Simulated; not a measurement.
The system is RbVF3.

```
CELL_PARAMETERS angstrom
4.18200 0.00000 0.00000
0.00000 4.18200 0.00000
0.00000 0.00000 4.18200
ATOMIC_POSITIONS crystal
Rb 0.00000 0.00000 0.00000
V 0.50000 0.50000 0.50000
F 0.50000 0.00000 0.50000
F 0.00000 0.50000 0.50000
F 0.50000 0.50000 0.00000
```

Base run:

* Program: an electronic-structure code
* Functional: PBE
* Potentials or basis: built-in PAW
* Cutoff: 420 eV (not typed: the program's choice for these potentials)
* k mesh: 6 × 6 × 6
* Occupations: fermi-dirac, width 0.05 eV
* Spin: collinear spin, ferromagnetic start
* Starting moments: [0.0, 0.5, 0.0, 0.0, 0.0] μB
* Fixed moment: 0.5 μB

Its results: pressure -0.7 GPa; site moments Rb +0.00; V +0.38; F +0.01 μB.

**Question.** The run is repeated on the same cell with these changes: fixed moment from 0.5 μB to 2 μB; moments at the start from [0.0, 0.5, 0.0, 0.0, 0.0] to [0.0, 2.0, 0.0, 0.0, 0.0]. What comes out?

**Answer.** Pressure 0.6 GPa; site moments Rb +0.00; V +1.51; F +0.02 μB.

Caveats: the total moment is fixed, so each spin has its own Fermi level; the thresholds are loose for stress.

Of two timed runs behind this (PBE single point; inputs of 5 atoms), the shorter took 2.9 s of wall time and the longer 3.4 s, on 2 threads of AMD EPYC 7R43 (Zen 3). The hosts were shared, and the program was a development build.
